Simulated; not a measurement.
**CdTe: moving Cd off its site**

CdTe, F-43m, a = 6.410 Å (as given, not relaxed at this level: 4.2 GPa). The program: PBE, PAW, 420 eV, Γ-centred 8×8×8 mesh on 2 atoms, Gaussian smearing 0.05 eV; no spin polarisation.

```
Cd Te
1.0
     0.00000    3.20500    3.20500
     3.20500    0.00000    3.20500
     3.20500    3.20500    0.00000
Cd Te
1 1
Direct
  0.00000 0.00000 0.00000
  0.75000 0.75000 0.75000
```

Atom 1 (Cd) moves by x along the unit vector (0.707, 0.707, 0.000), with its periodic images; all else is held. y is the free energy of the cell over the start, F the force along the path summed over the moved atoms. Symmetry makes y even in x.

```
  x (Å) y (meV) F (eV/Å)
-0.5000    750.4      3.38
-0.2500    169.4      1.40
 0.0000      0.0      0.00
 0.0625     10.2     -0.33
 0.1250     41.2     -0.67
 0.1875     93.8     -1.02
 0.3125        ?         ?
 0.3750    398.4     -2.29
 0.4375    557.3     -2.81
```

Problem. Fit y = c2 x² + c4 x⁴ to the energies of the other rows, give the force constant, and predict energy and force of the missing row.

Solution. Least squares on the rows shown. y = 2615.2 x² + 1546.3 x⁴. The force constant is 2 c2 = 5.23 eV/Å², for the cell as given, at 4.2 GPa (for all images moving together, not for a lone atom). With two atoms in a cubic cell this is the optical mode at Γ without the LO field: ω = 521.5 √(2 c2/μ) = 154 cm⁻¹ for μ = 59.76 u. The force −dy/dx at the missing row is -1.82 eV/Å (computed -1.82). At x = 0.3125 the fit asked for gives 270.1 meV. The run gave 270.1 meV, the same to the digits shown.

Run times: 8 of the runs behind this (PBE single point; inputs of 2 atoms) took 1.6 to 8.3 s of wall time each (median 8.1 s), on 1 to 2 threads of Arm Neoverse V2 or Intel Xeon 6975P-C (Granite Rapids). Launch command of the longest: `dft run input.yaml --threads 1 --pin off --max-ram 2560MiB --backend cpu --events-out ev --progress --plain --runs-dir out`. The hosts were shared with other jobs. The program was a development build.
